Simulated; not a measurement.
The system is MnBr2.

```
Br Mn
1.0
     3.82000    0.00000    0.00000
    -1.91000    3.30822    0.00000
     0.00000    0.00000    6.19000
Br Mn
2 1
Direct
  0.66667 0.33333 0.75000
  0.33333 0.66667 0.25000
  0.00000 0.00000 0.00000
```

Base run:

* Program: an electronic-structure code
* Functional: PBEsol
* Potentials or basis: all-electron LAPW, scalar-relativistic
* Cutoff: 235 eV
* Density cutoff: 942 eV
* Basis error allowed: 0.001 eV/atom
* k mesh: 8 × 8 × 5
* Occupations: fermi-dirac, width 0.05 eV
* Spin: collinear spin, ferromagnetic start
* Starting moments: [0.0, 0.0, 4.0] μB

Its results: band gap on the k mesh 1.36 eV, indirect (least direct gap 1.44 eV); pressure -1.4 GPa; net moment 5.00 μB per cell; site moments Br +0.12; Mn +4.55 μB; largest force 0.399 eV/Å.

Task: The run is repeated on the same cell with these changes: functional from PBEsol to LDA; basis error allowed from 0.001 eV/atom to 0.002 eV/atom. What comes out?

Result: Band gap on the k mesh 1.10 eV, indirect (least direct gap 1.17 eV); pressure -3.5 GPa; net moment 5.00 μB per cell; site moments Br +0.13; Mn +4.52 μB; largest force 0.546 eV/Å.

Caveats: the cell's inner coordinates are idealised or old, which leaves forces on the atoms; an odd mesh through Γ misses points on the zone boundary, where band edges often lie (some runs); this functional lacks dispersion, which binds the layers, so the pressure and a relaxed spacing across them are unreliable (some runs).

Not every run made on this cell is shown here.

Wall time of the runs with 3 atoms in the input: PBEsol single point, 13 s on 4 threads of Arm Neoverse V2; LDA band structure, 21 s on 4 threads of AMD EPYC 7R43 (Zen 3). Launch command: `dft run input.yaml --threads 4 --pin off --max-ram 12288MiB --backend cpu --events-out ev --progress --plain --runs-dir out`. Each time covers all that its run computed. The hosts were shared with other jobs. The program was a development build.
